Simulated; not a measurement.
Crystal: Cu3N.

```
Cu N
1.0
     3.80700    0.00000    0.00000
     0.00000    3.80700    0.00000
     0.00000    0.00000    3.80700
Cu N
3 1
Direct
  0.00000 0.00000 0.50000
  0.00000 0.50000 0.00000
  0.50000 0.00000 0.00000
  0.00000 0.00000 0.00000
```

Base run:

```yaml
Program: an electronic-structure code
Functional: LDA
Potentials_or_basis: built-in PAW
Cutoff: "420 eV (not typed: the program's choice for these potentials)"
k_mesh: 7 × 7 × 7
Occupations: fermi-dirac, width 0.05 eV
Spin: no spin polarisation
```

Its results: pressure -8.8 GPa.

**Question.** The run is repeated on the same cell with these changes: functional from LDA to PBE. What comes out?

**Answer.** Pressure 1.8 GPa.

PBE binds less tightly than LDA, so the same cell stands under more pressure.

Caveats: the PAW data sets come from PBE, with cores solved anew for the run's functional, which leaves a small shift of forces and pressure (some runs).

Wall time of the runs with 4 atoms in the input: PBE band structure, 7.1 s; LDA band structure, 7.5 s. They ran on one thread of Intel Xeon at 2.3 GHz. Each time covers all that its run computed. The hosts were shared with other jobs. The program was a development build.
